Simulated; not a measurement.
# TiS2 (P-3m1): settings compared

The runs below take TiS2 through relaxation of the atoms, electron localisation function, with PBE, revPBE+U, PBEsol.

All numbers are computed with an electronic-structure code; they aren't measurements. Logs are shortened: lines on timing, memory, paths and dates and some standing lists are left out, and cuts for length are marked.

## 1. The crystal as given

Symmetry: P-3m1, No. 164, trigonal system. Conventional cell: a = 3.412 Å, b = 3.412 Å, c = 5.695 Å, α = 90.00°, β = 90.00°, γ = 120.00°. Ti (site symmetry -3m) is surrounded by 6 S at 2.43 Å. S (site symmetry 3m) has 3 Ti at 2.43 Å as nearest neighbours.

## 2. Relaxation of the atoms, PBE (atoms moved at random, drawn with an rms of 0.15 Å)

The input, input.yaml:

```yaml
crystal:
  lattice:
    - [3.412, 0.0, 0.0]
    - [-1.706, 2.9548786777, 0.0]
    - [0.0, 0.0, 5.695]
  atoms:
    - { symbol: Ti, position: [0.006256, 0.000386, 0.020333] }
    - { symbol: S, position: [0.715418, 0.330984, 0.755962] }
    - { symbol: S, position: [0.344204, 0.710695, 0.233567] }
hamiltonian:
  xc: pbe
  pseudopotentials: { kind: paw, core: large }
kpoints:
  mp_grid: { grid: [7, 7, 4] }
scf:
  occupations: { method: methfessel_paxton, width: 0.15 }
output:
  forces: true
  stress: true
relax:
  f_tol: 0.01
  max_steps: 40
```

Potentials or basis: built-in PAW.

The run is started by

```sh
$ dft run input.yaml --threads 2 --pin off --max-ram 5120MiB --backend cpu --events-out ev --progress --plain --runs-dir out
```

What it wrote:

```text
Warning: of Ti the run reads no dataset of the core that `hamiltonian.pseudopotentials.core` asks for: this build lists none beside the file that it uses, or the input names that file
Warning: output.stress: scf.convergence.dr2_threshold = 1e-7 eV (the SCF's general default) is looser than the 3e-10 eV advised for a printed stress (1e-10 eV for each atom of the cell: 3). What an SCF threshold leaves in a stress goes as its square root, and in the free energy as the threshold itself, and one threshold admits the most on a small cell: of the crystals measured, under no hybrid functional and no lock of the moments, on runs that ended without the residual-converged pass, on stresses that held no estimate of that error, the worst erred by over 100 MPa in a component at 1e-7 eV an atom and by under 5 at 1e-10. Every solve of this run answers to scf.convergence.dr2_threshold, and the tensor of one is reported: a single SCF on the reported geometry and on this run's grids (its basis.xc_grid and basis.ecutrho_ratio typed), with scf.convergence.dr2_threshold at 3e-10 eV or tighter, prints it and tightens no other solve. Else set scf.convergence.dr2_threshold to 3e-10 eV or tighter. The threshold is an SCF's pass mark: one that does not reach it within its budget of iterations ends unconverged, or closes short of it on a stop that the run arms, and scf.convergence.dr2_threshold's page says what that costs each kind of run
Warning: RAYON_NUM_THREADS=2 ignored (pool sized by the plan → 2); use --threads N
Engine: dft, aarch64-unknown-linux-gnu
Pseudopotentials: kind: paw
Pseudopotential: Ti, paw, valence charge 12, recommended cutoff 420 eV (normal), Ti.paw
Pseudopotential: S, paw, valence charge 6, recommended cutoff 420 eV (normal), S.paw
Functional definition: PBE
  parameter kappa = 0.804
  parameter beta = 0.06672455060314922
  exchange = pbe_x(kappa = kappa, mu = beta*pi^2/3)
  correlation = pbe_c(beta = beta)
Crystal: 3 atoms, lattice volume = 57.417 Å³
Basis set: ecut = 420 eV, 1123 PW (Γ), exchange–correlation on 48×48×80 points (8 copies of the dense FFT grid, shifted against one another)
Bands: 16, of which v1, the nominal top of the filled ones, is band 12 counted from 1 (11 counted from 0)
Symmetry: 1 space group operations
Space group: P1 (ITA 1), of the structure as read, at distance tolerance 3.9e-5 Å
k-points: 99 of 196 (time reversal used)
Non-local potential: Ti, projectors of the file, l = 0: 3, l = 1: 2, l = 2: 3, l = 3: 1
Non-local potential: S, projectors of the file, l = 0: 2, l = 1: 2, l = 2: 2
PAW form: soft (Blöchl's): semilocal exchange-correlation on the pseudo side does not see the compensation charge
PAW one-centre angular grid: Ti, 590 points (default); XC on 64 Gauss nodes
PAW one-centre angular grid: S, 110 points (default); XC on 64 Gauss nodes
Initial density: superposition of atomic densities (neutral atoms: chi_scale 0, normalization atom), corrected by the library's trained network
Initial wavefunctions: pseudopotential atomic-orbital guess
Functional: x = pbe(κ = 0.804, μ = 0.2195149727645171), c = pbe(β = 0.06672455060314922)
SCF iter   1: F=—  HF=-4307.344422 eV  |F-HF|=—  |Δ(HF+E_count)|=         —  Δρ=3.96e-3  dr2=1.56e-2  ethr=1.77e-3  ⟨swp⟩=5.0  Hψ=8400  notcnv=0
preconditioner: auto → Kerker (q_TF=auto, 2.359 Å⁻¹)  [metal: Δε(μ)=0.076 eV  Ē_g=7.172 eV  σ=0.150 eV  W_gap=0.41  n_scr=10 (ndim 8)  ℏωp=19.6 eV  f_vac=0.013  D(μ)=0.22/eV (n_scr^D=0)]
SCF iter   2: F=—  HF=-4307.342045 eV  |F-HF|=—  |Δ(HF+E_count)|=   2.38e-3  S|Δr|=    0.00e0  Δρ=2.49e-3  dr2=4.28e-3  ethr=6.51e-5  ⟨swp⟩=1.0  Hψ=2376  notcnv=0
SCF iter   3: F=—  HF=-4307.341645 eV  |F-HF|=—  |Δ(HF+E_count)|=   4.00e-4  S|Δr|=    0.00e0  Δρ=1.07e-3  dr2=9.12e-4  ethr=1.78e-5  ⟨swp⟩=2.2  Hψ=1863  notcnv=0
SCF iter   4: F=—  HF=-4307.341631 eV  |F-HF|=—  |Δ(HF+E_count)|=   1.31e-5  S|Δr|=    0.00e0  Δρ=3.21e-4  dr2=1.33e-4  ethr=3.80e-6  ⟨swp⟩=2.0  Hψ=2100  notcnv=0
SCF iter   5: F=—  HF=-4307.341629 eV  |F-HF|=—  |Δ(HF+E_count)|=   2.45e-6  S|Δr|=    0.00e0  Δρ=8.39e-5  dr2=1.20e-5  ethr=5.55e-7  ⟨swp⟩=2.2  Hψ=2178  notcnv=0
SCF iter   6: F=-4307.341629 eV  HF=-4307.341629 eV  |F-HF|=3.94e-9  |Δ(HF+E_count)|=   3.82e-7  S|Δr|=    0.00e0  Δρ=2.33e-5  dr2=7.62e-7  ethr=1.04e-8  ⟨swp⟩=4.7  Hψ=5300  notcnv=0
SCF 1 converged in 6 iterations: F = -4307.341629 eV  dr2 = 7.62e-7
relax step   1: F+E_penalty+E_count = -4307.34162938 eV  Δ(F+E_penalty+E_count) = +0.000e0 eV  max|allowed force component| = 2.098e0 eV/Å  Δτ_max = 0.0000 Å  (6 SCF iters, dr2 threshold 2.50e-6 eV, accepted)
Initial density: handed on by an earlier stage of this run
Initial wavefunctions: those handed on with the density
iter 1 solved again at ethr=2.95e-4 eV; its pass at ethr=3.10e-3 eV (dr2=7.08e-2 eV) is discarded
SCF iter   1: F=—  HF=-4307.623753 eV  |F-HF|=—  |Δ(HF+E_count)|=         —  Δρ=1.02e-2  dr2=6.57e-2  ethr=2.95e-4  ⟨swp⟩=1.0  Hψ=7693  notcnv=0
preconditioner: auto → Kerker (q_TF=auto, 2.359 Å⁻¹)  [metal: Δε(μ)=0.085 eV  Ē_g=7.063 eV  σ=0.150 eV  W_gap=0.46  n_scr=10 (ndim 8)  ℏωp=19.6 eV  f_vac=0.008  D(μ)=0.27/eV (n_scr^D=0)]
SCF iter   2: F=—  HF=-4307.615365 eV  |F-HF|=—  |Δ(HF+E_count)|=   8.39e-3  S|Δr|=    0.00e0  Δρ=5.56e-3  dr2=2.00e-2  ethr=2.74e-4  ⟨swp⟩=1.0  Hψ=1584  notcnv=0
SCF iter   3: F=—  HF=-4307.611898 eV  |F-HF|=—  |Δ(HF+E_count)|=   3.47e-3  S|Δr|=    0.00e0  Δρ=6.66e-4  dr2=2.42e-4  ethr=8.32e-5  ⟨swp⟩=2.7  Hψ=2335  notcnv=0
SCF iter   4: F=—  HF=-4307.611939 eV  |F-HF|=—  |Δ(HF+E_count)|=   4.17e-5  S|Δr|=    0.00e0  Δρ=1.81e-4  dr2=2.46e-5  ethr=4.17e-7  ⟨swp⟩=3.0  Hψ=6319  notcnv=0
SCF iter   5: F=-4307.611944 eV  HF=-4307.611945 eV  |F-HF|=5.94e-7  |Δ(HF+E_count)|=   5.49e-6  S|Δr|=    0.00e0  Δρ=4.65e-5  dr2=2.86e-6  ethr=1.03e-7  ⟨swp⟩=4.0  Hψ=4880  notcnv=0
SCF 2 converged in 5 iterations: F = -4307.611944 eV  dr2 = 2.86e-6
relax step   2: F+E_penalty+E_count = -4307.61194437 eV  Δ(F+E_penalty+E_count) = -2.703e-1 eV  max|allowed force component| = 8.006e-1 eV/Å  Δτ_max = 0.1054 Å  (5 SCF iters, dr2 threshold 1.00e-4 eV, accepted)
SCF iter   1: F=—  HF=-4307.657777 eV  |F-HF|=—  |Δ(HF+E_count)|=         —  Δρ=6.99e-3  dr2=1.99e-2  ethr=1.24e-3  ⟨swp⟩=4.1  Hψ=5221  notcnv=0
preconditioner: auto → Kerker (q_TF=auto, 2.359 Å⁻¹)  [metal: Δε(μ)=0.061 eV  Ē_g=7.001 eV  σ=0.150 eV  W_gap=0.33  n_scr=10 (ndim 8)  ℏωp=19.6 eV  f_vac=0.009  D(μ)=0.82/eV (n_scr^D=2)]
SCF iter   2: F=—  HF=-4307.654587 eV  |F-HF|=—  |Δ(HF+E_count)|=   3.19e-3  S|Δr|=    0.00e0  Δρ=3.87e-3  dr2=6.33e-3  ethr=8.27e-5  ⟨swp⟩=1.0  Hψ=2380  notcnv=0
SCF iter   3: F=—  HF=-4307.653396 eV  |F-HF|=—  |Δ(HF+E_count)|=   1.19e-3  S|Δr|=    0.00e0  Δρ=4.71e-4  dr2=1.26e-4  ethr=2.64e-5  ⟨swp⟩=2.0  Hψ=2246  notcnv=0
SCF iter   4: F=—  HF=-4307.653412 eV  |F-HF|=—  |Δ(HF+E_count)|=   1.58e-5  S|Δr|=    0.00e0  Δρ=1.30e-4  dr2=2.02e-5  ethr=1.67e-7  ⟨swp⟩=2.3  Hψ=5833  notcnv=0
SCF iter   5: F=-4307.653412 eV  HF=-4307.653413 eV  |F-HF|=1.56e-6  |Δ(HF+E_count)|=   1.64e-6  S|Δr|=    0.00e0  Δρ=4.10e-5  dr2=3.32e-6  ethr=8.43e-8  ⟨swp⟩=3.9  Hψ=4714  notcnv=0
SCF 3 converged in 5 iterations: F = -4307.653412 eV  dr2 = 3.32e-6
relax step   3: F+E_penalty+E_count = -4307.65341190 eV  Δ(F+E_penalty+E_count) = -4.147e-2 eV  max|allowed force component| = 4.935e-2 eV/Å  Δτ_max = 0.0608 Å  (5 SCF iters, dr2 threshold 4.01e-5 eV, accepted)
SCF iter   1: F=—  HF=-4307.653853 eV  |F-HF|=—  |Δ(HF+E_count)|=         —  Δρ=1.40e-3  dr2=7.54e-4  ethr=2.00e-5  ⟨swp⟩=2.1  Hψ=4037  notcnv=0
preconditioner: auto → Kerker (q_TF=auto, 2.359 Å⁻¹)  [metal: Δε(μ)=0.051 eV  Ē_g=6.981 eV  σ=0.150 eV  W_gap=0.28  n_scr=10 (ndim 8)  ℏωp=19.6 eV  f_vac=0.008  D(μ)=0.92/eV (n_scr^D=2)]
SCF iter   2: F=—  HF=-4307.653721 eV  |F-HF|=—  |Δ(HF+E_count)|=   1.32e-4  S|Δr|=    0.00e0  Δρ=7.75e-4  dr2=2.44e-4  ethr=3.14e-6  ⟨swp⟩=1.0  Hψ=2376  notcnv=0
SCF iter   3: F=—  HF=-4307.653665 eV  |F-HF|=—  |Δ(HF+E_count)|=   5.57e-5  S|Δr|=    0.00e0  Δρ=7.77e-5  dr2=2.44e-6  ethr=1.02e-6  ⟨swp⟩=2.0  Hψ=2346  notcnv=0
SCF iter   4: F=—  HF=-4307.653729 eV  |F-HF|=—  |Δ(HF+E_count)|=   6.44e-5  S|Δr|=    0.00e0  Δρ=1.52e-5  dr2=1.59e-7  ethr=6.34e-10  ⟨swp⟩=5.0  Hψ=5905  notcnv=0
SCF iter   5: F=-4307.653729 eV  HF=-4307.653729 eV  |F-HF|=1.34e-9  |Δ(HF+E_count)|=   3.24e-8  S|Δr|=    0.00e0  Δρ=4.96e-6  dr2=2.43e-8  ethr=6.34e-10  ⟨swp⟩=4.0  Hψ=5082  notcnv=0
SCF 4 converged in 5 iterations: F = -4307.653729 eV  dr2 = 2.43e-8
relax step   4: F+E_penalty+E_count = -4307.65372942 eV  Δ(F+E_penalty+E_count) = -3.175e-4 eV  max|allowed force component| = 1.968e-2 eV/Å  Δτ_max = 0.0113 Å  (5 SCF iters, dr2 threshold 1.52e-7 eV, accepted)
SCF iter   1: F=—  HF=-4307.653734 eV  |F-HF|=—  |Δ(HF+E_count)|=         —  Δρ=5.41e-4  dr2=1.11e-4  ethr=4.42e-6  ⟨swp⟩=2.0  Hψ=3945  notcnv=0
preconditioner: auto → Kerker (q_TF=auto, 2.359 Å⁻¹)  [metal: Δε(μ)=0.053 eV  Ē_g=6.983 eV  σ=0.150 eV  W_gap=0.29  n_scr=10 (ndim 8)  ℏωp=19.6 eV  f_vac=0.009  D(μ)=0.91/eV (n_scr^D=2)]
SCF iter   2: F=—  HF=-4307.653713 eV  |F-HF|=—  |Δ(HF+E_count)|=   2.01e-5  S|Δr|=    0.00e0  Δρ=2.99e-4  dr2=3.60e-5  ethr=4.64e-7  ⟨swp⟩=1.0  Hψ=2376  notcnv=0
SCF iter   3: F=—  HF=-4307.653768 eV  |F-HF|=—  |Δ(HF+E_count)|=   5.45e-5  S|Δr|=    0.00e0  Δρ=2.97e-5  dr2=3.23e-7  ethr=1.50e-7  ⟨swp⟩=2.0  Hψ=2363  notcnv=0
SCF iter   4: F=-4307.653768 eV  HF=-4307.653768 eV  |F-HF|=2.87e-9  |Δ(HF+E_count)|=   6.76e-8  S|Δr|=    0.00e0  Δρ=5.62e-6  dr2=1.91e-8  ethr=4.17e-10  ⟨swp⟩=4.0  Hψ=5467  notcnv=0
SCF 5 converged in 4 iterations: F = -4307.653768 eV  dr2 = 1.91e-8
relax step   5: F+E_penalty+E_count = -4307.65376804 eV  Δ(F+E_penalty+E_count) = -3.862e-5 eV  max|allowed force component| = 6.184e-4 eV/Å  Δτ_max = 0.0044 Å  (4 SCF iters, accepted)
SCF converged after 4 iterations
Stability not checked: this state was not tested for a lower state beside it, because cold or Methfessel-Paxton smearing, or corrected tetrahedra, fill the levels in a way that the test cannot read (fill_not_monotonic; see scf.lower_state_search)
Free energy (F): -4307.653768 eV
Harris-Foulkes:  -4307.653768 eV  (|F-HF|=2.87e-9)
Internal energy: -4307.653150 eV  (E = F + TS)
E sigma→0 (E₀):  -4307.653613 eV
Entropy (-TS):   -0.000618 eV (-0.206 meV/atom)
Fermi energy:    7.811841 eV
Step filling:    the computed levels leave a gap of 0.0001 eV = 0.0 smearing widths at the electron count; against every level under it full and every level over it empty, smearing changes F+E_penalty+E_count by -0.693 meV and its σ→0 estimate by -0.538 meV
--- Per-component energies (eV) ---
  E_band       = -215.131081
  E_kinetic    = 485.467257
  E_local      = -1578.618422  (includes V_loc(G=0)·N_el)
  E_nonlocal   = 62.706794
  E_hartree    = 645.866499
  E_xc         = -292.530871
  E_vxc        = -297.918893  (∫ρ·V_xc dr)
  E_paw        = -2246.796043  (= ΣΔE_a)
  E_vpaw       = -178.501520  (= ΣTr[D̂ρ^β])
  E_aug_tail   = 0.000134  (compensation charges beyond the density's cutoff)
  E_ewald      = -1383.748496
  E_smearing   = -0.000618  (= −TS)
  E_closure    = -0.000000  (closes the sum)
  Σ components = -4307.653768   (vs F -4307.653768, Δ=0.00e0)
--- Forces (eV/Å), atoms counted from 1 ---
  atom   1  Ti     0.00006891    -0.00056815     0.00019480
  atom   2  S     -0.00023773     0.00058320    -0.00059693
  atom   3  S      0.00015947     0.00002877     0.00046648
  max |Σ_I F_I| component: 6.43e-5 eV/Å
--- Stress (GPa, compression-positive) ---
        0.658879      -0.000477       0.001489
       -0.000477       0.657554      -0.002073
        0.001489      -0.002073       2.076592
  P = ⅓ Tr σ = 1.1310 GPa (11.310 kbar)
--- Relaxed structure (5 steps of the walk, 5 accepted, 0 SCFs on fresh bases) ---
  F+E_penalty+E_count = -4307.65376804 eV   max|allowed force component| = 6.184e-4 eV/Å
  atoms:
    - { symbol: Ti, position: [0.022022766027757983, 0.014185273438228311, 0.0032858235831486242] }
    - { symbol: S, position: [0.6885959325762891, 0.3472588358982761, 0.7551981738992789] }
    - { symbol: S, position: [0.355259301395953, 0.6806208906634956, 0.25137800251757236] }
```

Run time: 12 s. Hardware: 2 threads of Arm Neoverse V2, shared host; peak memory 0.41 GiB.

Results:

```
Free energy               : -4307.6538 eV
Energy gained by relaxing : 104.0 meV/atom
Ionic steps               : 5
Pressure after relaxing   : 1.1 GPa
```

Stress tensor (GPa, compression positive):
```
0.66 0.00 0.00
0.00 0.66 0.00
0.00 0.00 2.08
```

The path:
| step | energy change (eV) | largest force (eV/Å) |
| --- | --- | --- |
| 1 | 0.0000 | 2.4202 |
| 2 | -0.2703 | 0.8065 |
| 3 | -0.3118 | 0.0508 |
| 4 | -0.3121 | 0.0198 |
| 5 | -0.3121 | 0.0009 |

Final structure:
```
Ti S
1.0
     3.41200    0.00000    0.00000
    -1.70600    2.95488    0.00000
     0.00000    0.00000    5.69500
Ti S
1 2
Direct
  0.02202 0.01419 0.00329
  0.68860 0.34726 0.75520
  0.35526 0.68062 0.25138
```

Caveat: the thresholds are loose for stress.

(Part 1 of 2 ends here.)
